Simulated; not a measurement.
Li3Sb (started from an entry of an open crystallographic database), relaxed with r2SCAN: it is cubic, Fm-3m (No. 225); conventional cell a = 6.543 Å, 17.51 Å³ an atom. Li has 4 Li at 2.83 Å and 4 Sb at 2.83 Å; Li has 8 Li at 2.83 Å and 6 Sb at 3.27 Å; Sb has 14 Li at 2.83–3.27 Å. One-shot G0W0@r2SCAN in a plane-wave code on a 4×4×4 mesh (contour deformation, no spin-orbit coupling), from an r2SCAN gap of 1.101 eV over the mesh points (the G0W0 gap is indirect on the mesh); the number N of bands summed and the screening cutoff rise together. No spin polarisation and no zero-point or thermal motion.

```tsv
N	cutoff (eV)	1000/N	G0W0 gap (eV)
125	80	8.000	1.411
275	140	3.636	1.511
```

**Question.** Lay a straight line in 1000/N through these rows.

**Answer.** The slope is -0.0229 eV per unit of 1000/N and the intercept 1.594 eV.

**Question.** Predict the gap at N = 495 (210 eV).

**Answer.** 1.594 + (-0.0229) × 2.020 = 1.548 eV; the run gives 1.567 eV, +0.019 eV from the line.

**Question.** With that run's result added, what limit do the last two rows suggest?

**Answer.** Their slope is (1.567 − 1.511)/(2.020 − 3.636) = -0.0347, which meets 1/N = 0 at 1.64 eV, against 1.594 eV from the first line. The slope steepens, so 1/N isn't yet asymptotic and the true limit probably lies higher still; the k mesh isn't extrapolated.

No spin-orbit coupling is included; it can move band edges with weight on the heavy atoms by tenths of an eV.

Time and hardware: 3 timed runs behind this (inputs of 4 atoms) took 11 s to 2.4 min of wall time each, on 2 threads of Intel Xeon 6975P-C (Granite Rapids). Launch command: `dft run input.yaml --threads 2 --pin off --max-ram 3686MiB --backend cpu --events-out ev --progress --plain --runs-dir out`. The hosts were shared, and the program was a development build.
